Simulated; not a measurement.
The system is CaSi2.

```xyz
3
Lattice="3.8500 0.0000 0.0000 -1.9250 3.3342 0.0000 0.0000 0.0000 5.2000" Properties=species:S:1:pos:R:3 pbc="T T T"
Ca    0.0000    0.0000    0.0000
Si    1.9250    1.1114    3.1200
Si    0.0000    2.2228    2.0800
```

Measurements of this composition are mostly on another form, of space group No. 166.

- Program: an electronic-structure code
- Task: relaxation of cell and atoms
- Functional: PBE
- Potentials or basis: built-in PAW
- Cutoff: 420 eV (not typed: the program's choice for these potentials)
- k mesh: 8 × 8 × 5
- Occupations: fermi-dirac, width 0.05 eV
- Spin: no spin polarisation

At the start: volume 22.25 Å³/atom.

Where does the relaxation end?

It ends after 5 steps and the volume is 21.55 Å³/atom (-3.1 %); space group P-3m1 (No. 164, to 0.05 Å).

Step by step:
| step | energy change (eV) | largest force (eV/Å) | volume (Å³) |
| --- | --- | --- | --- |
| 1 | 0.0000 | 0.8571 | 66.75 |
| 2 | -0.0844 | 0.0381 | 67.00 |
| 3 | -0.1051 | 0.0042 | 64.76 |
| 4 | -0.1051 | 0.0008 | 64.65 |
| 5 | -0.1050 | 0.0009 | 64.65 |

Final structure:
```
CELL_PARAMETERS angstrom
3.89386 0.00000 0.00000
-1.94693 3.37218 0.00000
0.00000 0.00000 4.92354
ATOMIC_POSITIONS crystal
Ca 0.00000 0.00000 0.00000
Si 0.66667 0.33333 0.58572
Si 0.33333 0.66667 0.41428
```

Caveat: the plane-wave basis is chosen anew once the cell has moved, so the energies of steps on either side of that aren't comparable.

The PBE cell relaxation behind this (3 atoms in its input) needed 3.1 s (wall time) on 2 threads of Intel Xeon 6975P-C (Granite Rapids), with a peak memory of 0.38 GiB. Launch command: `dft run input.yaml --threads 2 --pin off --max-ram 5632MiB --backend cpu --events-out ev --progress --plain --runs-dir out`. The host was shared, so the time is rough. The program was a development build.
